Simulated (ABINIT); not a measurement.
Crystal: TiAu.

```
CELL_PARAMETERS angstrom
2.98648 0.00000 0.00000
-1.49324 2.58636 0.00000
0.00000 0.00000 4.55402
ATOMIC_POSITIONS crystal
Au 0.33333 0.66667 0.50000
Ti 0.00000 0.00000 0.00000
```

Measurements of this composition are mostly on another form, of space group No. 51.

Base run:

- Program: ABINIT 10.8.3 (patched build)
- Functional: PBE
- Potentials or basis: JTH PAW PBE v2.0
- Cutoff: 544 eV
- k mesh: 10 × 10 × 6
- Occupations: fermi-dirac, width 0.05 eV
- Spin: no spin polarisation

Its results: band gap on the k mesh none (metal or under the smearing width); pressure -1.0 GPa.

Q: The run is repeated on the same cell with these changes: functional from PBE to PBEsol; potentials or basis from JTH PAW PBE v2.0 to PseudoDojo NC SR PBEsol v0.4.1 standard; cutoff from 544 eV to 1143 eV; valence electrons from 23 to 31. What comes out?

A: Band gap on the k mesh none (metal or under the smearing width); pressure -7.4 GPa.

Caveats: spin-orbit coupling is left out, which moves the levels of the heavy elements (some runs).

Wall time of the runs with 2 atoms in the input: PBE single point, 77 s on one thread of Intel Xeon Platinum 8488C (Sapphire Rapids); PBEsol band structure, 4 min on one thread of Arm Neoverse V1. The times give a sense of scale, and aren't a controlled comparison. The hosts were shared, so the times are rough.
